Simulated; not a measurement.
**Choice of functional: HfOs**

```
Hf Os
1.0
     3.23900    0.00000    0.00000
     0.00000    3.23900    0.00000
     0.00000    0.00000    3.23900
Hf Os
1 1
Direct
  0.00000 0.00000 0.00000
  0.50000 0.50000 0.50000
```

Atoms are numbered in the order listed.

The cell is COD entry 1523505, as deposited and not checked against the literature; nothing was relaxed.

No spin–orbit coupling, which matters for the heavy atoms here.

One fixed cell is solved with several functionals by all-electron LAPW, scalar-relativistically. A positive pressure means that the functional wants a larger cell.

Sampling and basis: a Γ-centred 13×13×13 k mesh, Fermi–Dirac smearing of 0.08 eV, basis error target 0.5 meV/atom, no spin polarisation.

**Question.** One of the runs gave P (GPa) = 4.65, lowest level at Γ above −25 eV, from the valence-band top or, without a gap, the Fermi level (eV) = -11.64. Which setting was it?
A. LDA
B. PBEsol
C. r²SCAN
D. PBE

**Answer.** D. The full set:
```
setting  P (GPa)  lowest level at Γ above −25 eV, from the valence-band top or, without a gap, the Fermi level (eV)
    PBE     4.65                                                                                             -11.64
    LDA    -8.42                                                                                             -11.68
 PBEsol    -3.17                                                                                             -11.59
 r²SCAN     1.19                                                                                             -11.97
```

Time and hardware: 4 timed runs behind this (inputs of 2 atoms) took 41 s to 9.3 min of wall time each, on one thread (processor not recorded). The program was a development build.
